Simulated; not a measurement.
# Compressing BaFeO3: a fit and a missing row

BaFeO3, Pm-3m, a = 3.939 Å. The structure is a COD entry; whether it is the stable form wasn't checked. The program: r2SCAN, PAW, 500 eV, Γ-centred 10×10×10 mesh on 5 atoms, Gaussian smearing 0.10 eV; collinear spin, largest moment 3.3 μB. Symmetry fixes shape and atoms, so the cell is only scaled; pressure is positive in compression.

```
V (Å³/atom) P (GPa)
     10.759    24.99
     11.125        ?
     11.492    11.09
     11.859     5.18
     12.226     0.01
     12.592    -4.40
     12.959    -8.11
     13.448   -12.00
```

Task: Take V0 = 12.226 Å³/atom, count pressures from its P0 = 0.01 GPa, fit the third-order Birch–Murnaghan form to the other rows, and predict the missing pressure.

Result: With the Eulerian strain f = ½[(V0/V)^(2/3) − 1] and y = (P − P0)/[3f(1 + 2f)^(5/2)], the form is the line y = B0 + 1.5 B0 (B0′ − 4) f. Rows (f, y): 0.04448, 151.3; 0.02107, 158.1; 0.01026, 159.6; -0.00974, 158.5; -0.01904, 156.6; -0.03077, 152.5. Means f = 0.002710, y = 156.10; Σ(Δf)² = 0.003888, ΣΔfΔy = -0.05758; the slope is their ratio. y = 156.1 − 14.81 f GPa, so B0 = 156.1 GPa and B0′ = 4 + 2 × (-14.81)/(3 × 156.1) = 3.94. At V = 11.125, f = 0.03247, y = 155.62 and P = 17.75 GPa. The run gave 17.46 GPa, so the fit is 0.29 GPa too high, within the rms miss on the fitted rows (0.32 GPa). Note that the largest moment runs from 2.90 to 3.43 μB along the series.

The largest moment runs from 2.90 to 3.43 μB along the series, so B0 and B0′ hold the change of the moment too.

The state reached may not be the lowest one. The cell holds one magnetic atom, so it can only be ferromagnetic; an antiferromagnetic order may lie lower.

Symmetry holds off the tilts and polar distortions that many cubic perovskites undergo.

Cost: 8 runs of about 7.2 core-minutes in all, on Arm Neoverse V2 (shared hosts).